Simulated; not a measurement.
Input, command and steps of a relaxation.

```yaml
crystal:
  lattice:
    - [-1.871272862, 1.871272862, 6.309394219]
    - [1.871272862, -1.871272862, 6.309394219]
    - [1.871272862, 1.871272862, -6.309394219]
  atoms:
    - { symbol: Tl, position: [0.0, 0.0, 0.0] }
    - { symbol: Ni, position: [0.75, 0.25, 0.5] }
    - { symbol: Ni, position: [0.25, 0.75, 0.5] }
    - { symbol: S, position: [0.3469917573, 0.3469917573, 0.0] }
    - { symbol: S, position: [0.6530082427, 0.6530082427, 0.0] }
basis:
  ecutwfc: 420
kpoints:
  mp_grid: { grid: [14, 14, 14] }
hamiltonian:
  xc: pbe
  dispersion: d3bj
scf:
  occupations: { method: gaussian, width: 0.1 }
output:
  forces: true
  stress: true
  eigenvalues: true
relax:
  adjacent_minimum: "off"
  f_tol: 0.005
  max_steps: 80
  cell: { stress_tol: 0.05 }
```

```bash
dft run input.yaml --threads 1 --pin off --max-ram 2560MiB --backend cpu --events-out ev --progress --plain --runs-dir out
```

Method: DFT PBE+D3(BJ), scalar-relativistic, plane waves, PAW.

Of 4 frames 3 are shown, positions in Å and forces in eV/Å; the SCF threshold varies from step to step. Steps run on the plane waves of an earlier cell, with a Pulay correction in the pressure. The basis is chosen afresh for the last frame, the zero of the energies, and at times for earlier ones too; energy and pressure step there, also at an unchanged geometry.

```xyz
5
Lattice="-1.8713 1.8713 6.3094 1.8713 -1.8713 6.3094 1.8713 1.8713 -6.3094" Properties=species:S:1:pos:R:3:forces:R:3 pbc="T T T" step=1 free_energy_over_end_meV_per_atom=0.17 pressure_GPa=-0.06
Tl    0.0000    0.0000    0.0000    0.0000    0.0000    0.0000
Ni    0.0000    1.8713    3.1547    0.0000    0.0000    0.0000
Ni    1.8713    0.0000    3.1547    0.0000    0.0000    0.0000
S     0.0000    0.0000    4.3786    0.0000    0.0000   -0.0373
S     0.0000    0.0000    8.2402    0.0000    0.0000    0.0373
5
Lattice="-1.8731 1.8731 6.2957 1.8731 -1.8731 6.2957 1.8731 1.8731 -6.2957" Properties=species:S:1:pos:R:3:forces:R:3 pbc="T T T" step=2 free_energy_over_end_meV_per_atom=0.08 pressure_GPa=-0.03
Tl    0.0000    0.0000    0.0000    0.0000    0.0000    0.0000
Ni    0.0000    1.8731    3.1479    0.0000    0.0000    0.0000
Ni    1.8731    0.0000    3.1479    0.0000    0.0000    0.0000
S     0.0000    0.0000    4.3681    0.0000    0.0000   -0.0237
S     0.0000    0.0000    8.2234    0.0000    0.0000    0.0237
5
Lattice="-1.8774 1.8774 6.2633 1.8774 -1.8774 6.2633 1.8774 1.8774 -6.2633" Properties=species:S:1:pos:R:3:forces:R:3 pbc="T T T" step=4 free_energy_over_end_meV_per_atom=0.00 pressure_GPa=0.01
Tl    0.0000    0.0000    0.0000    0.0000    0.0000    0.0000
Ni    0.0000    1.8774    3.1316    0.0000    0.0000    0.0000
Ni    1.8774    0.0000    3.1316    0.0000    0.0000    0.0000
S     0.0000    0.0000    4.3439    0.0000    0.0000   -0.0001
S     0.0000    0.0000    8.1827    0.0000    0.0000    0.0001
```

It took 2.9 min on 1 thread of Arm Neoverse V1 (shared host), peak memory 0.8 GiB.

Spin–orbit coupling is left out, which can shift energies with elements as heavy as these. Spin polarisation was left out, and a magnetic state may lie lower. An atom lies near a switch of its D3 coefficient C6 between reference coordination numbers, so the dispersion energy changes steeply there and can make or shift the minimum.